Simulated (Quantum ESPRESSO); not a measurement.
BaO:

```
Ba O
1.0
     0.00000    2.75000    2.75000
     2.75000    0.00000    2.75000
     2.75000    2.75000    0.00000
Ba O
1 1
Direct
  0.00000 0.00000 0.00000
  0.50000 0.50000 0.50000
```

Base run:

```yaml
Program: Quantum ESPRESSO 7.5
Functional: AM05
Potentials_or_basis: PseudoDojo 0.4.1 SR PBE standard
Cutoff: 1143 eV
Density_cutoff: 4572 eV
k_mesh: 6 × 6 × 6, shifted
Occupations: fermi-dirac, width 0.05 eV
Spin: no spin polarisation
```

Its results: pressure 1.4 GPa; electronic dielectric tensor (diagonal) 4.30.

After a change of settings the same cell gave: pressure 0.5 GPa; electronic dielectric tensor (diagonal) 4.34. Which change was it?
A. functional from AM05 to LDA; potentials or basis from PseudoDojo 0.4.1 SR PBE standard to PseudoDojo 0.4.1 SR LDA standard
B. functional from AM05 to WC
C. functional from AM05 to PBE
D. functional from AM05 to BLYP

B.

Caveats: the potentials were made for another functional, which shifts forces and pressure; this release of the barium file is off.

Cost: 6 timed runs behind this (inputs of 2 atoms) took 2.5 to 3.7 min of wall time each (median 2.8 min), on one thread of AMD EPYC 7R43 (Zen 3). The hosts were shared with other jobs.
